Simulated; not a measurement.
PdPt:

```
Pt Pd
1.0
     1.38340    0.79871    4.56037
    -1.38340    0.79871    4.56037
     0.00000   -1.59741    4.56037
Pt Pd
1 1
Direct
  0.50000 0.50000 0.50000
  0.00000 0.00000 0.00000
```

The cell comes from a database or a generator and needn't be the stable form of this composition.

- Program: an electronic-structure code
- Task: relaxation of cell and atoms
- Functional: PBEsol
- Dispersion: D4
- Potentials or basis: built-in PAW
- Cutoff: 420 eV (not typed: the program's choice for these potentials)
- k mesh: 11 × 11 × 11
- Occupations: fermi-dirac, width 0.05 eV
- Spin: no spin polarisation

At the start: volume 15.12 Å³/atom.

How do energy, volume and symmetry change on relaxing?

It ends after 6 steps and the volume is 14.52 Å³/atom (-4.0 %); space group R-3m (No. 166, to 0.05 Å).

Step by step:
```
step  energy change (eV)  largest force (eV/Å)  volume (Å³)
   1              0.0000                0.0000        30.23
   2             -0.0376                0.0000        29.18
   3             -0.0385                0.0000        29.01
   4             -0.0386                0.0000        29.03
   5             -0.0386                0.0000        29.04
   6             -0.0381                0.0000        29.04
```

Final structure:
```cif
data_structure
_symmetry_space_group_name_H-M 'P 1'
_symmetry_Int_Tables_number 1
_cell_length_a 4.7373
_cell_length_b 4.7373
_cell_length_c 4.7373
_cell_angle_alpha 33.622
_cell_angle_beta 33.622
_cell_angle_gamma 33.622
_cell_volume 29.04
loop_
_atom_site_label
_atom_site_type_symbol
_atom_site_fract_x
_atom_site_fract_y
_atom_site_fract_z
_atom_site_occupancy
Pt1 Pt 0.50000 0.50000 0.50000 1
Pd1 Pd 0.00000 0.00000 0.00000 1
```

Caveat: the plane-wave basis is chosen anew once the cell has moved, so the energies of steps on either side of that aren't comparable; pairwise dispersion overbinds metals, which lowers pressure and volume; the PAW data sets come from PBE, with cores solved anew for the run's functional, which leaves a small shift of forces and pressure.

The PBEsol+D4 cell relaxation behind this (2 atoms in its input) needed 18 s (wall time) on 2 threads of Arm Neoverse V2, with a peak memory of 0.38 GiB. Command: `dft run input.yaml --threads 2 --pin off --max-ram 5632MiB --backend cpu --events-out ev --progress --plain --runs-dir out`. The host was shared, and the program was a development build.
